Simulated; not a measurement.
# HfPt, one cell by several methods

```
CELL_PARAMETERS angstrom
3.29460 0.00000 0.00000
0.00000 3.29460 0.00000
0.00000 0.00000 3.23000
ATOMIC_POSITIONS crystal
Hf 0.00000 0.00000 0.00000
Pt 0.50000 0.50000 0.50000
```

Atoms are numbered in the order listed.

Conventional cell: a = 3.295 Å, b = 3.295 Å, c = 3.230 Å, α = 90.00°, β = 90.00°, γ = 90.00°. Hf (atom 1) has 8 Pt at 2.83 Å and 2 Hf at 3.23 Å as nearest neighbours. Pt (atom 2) is surrounded by 8 Hf at 2.83 Å and 2 Pt at 3.23 Å.

The cell comes from COD entry 1522741, which wasn't checked; take it as a given geometry. The listed cell was then made from it by scaling, straining or moving an atom.

No spin–orbit coupling, which matters for the heavy atoms here.

Levels of theory: DFT, PBEsol, PAW with the program's default frozen-core files, scalar-relativistic; DFT, PBEsol, all-electron PAW with datasets made for the crystal, scalar-relativistic; DFT, PBEsol, all-electron LAPW, scalar-relativistic.

For PAW: a Γ-centred 11×11×11 k mesh, Fermi–Dirac smearing of 0.03 eV, cutoff 420 eV, no spin polarisation; the PAW files were made with PBE, and the program remakes their frozen cores for this functional. The crystal-made all-electron datasets (AE datasets) take a cutoff of 380 eV at this cell. LAPW targets a basis error of 1 meV/atom. The runs share mesh, smearing and spin set-up. Plane-wave (PAW) pressures include the program's estimate of the Pulay term.

Stress and pressure are positive in compression.

The change that made this cell: equal xx and yy strain of +2 %.

No spin–orbit coupling: at heavy atoms the gradients can be off by tens of per cent for that reason.

In a metal, gradients converge slowly with the k mesh: the values move by tens of per cent from one mesh to another, at times in sign, so only the comparison on one mesh counts.

| quantity | PAW | AE datasets | LAPW |
| --- | --- | --- | --- |
| pressure (GPa) | 3.99 | 4.01 | 4.01 |
| stress xx (GPa) | 3.92 | 3.94 | 3.94 |
| stress zz (GPa) | 4.11 | 4.13 | 4.13 |
| field gradient Vzz at Pt2 (10²¹ V/m²) | ? | ? | – |

Fill in "AE datasets" for the row "field gradient Vzz at Pt2 (10²¹ V/m²)".

0.73.

What belongs in the row "field gradient Vzz at Pt2 (10²¹ V/m²)", column "PAW"?

0.69.

Cost: 3 timed runs behind this (inputs of 2 atoms) needed 4.7 to 40 s of wall time each, on one thread of Intel Xeon 6975P-C (Granite Rapids). Launch command: `dft run input.yaml --threads 1 --pin off --max-ram 3072MiB --backend cpu --events-out ev --progress --plain --runs-dir out`. The hosts were shared, so the times are rough. The program was a development build.
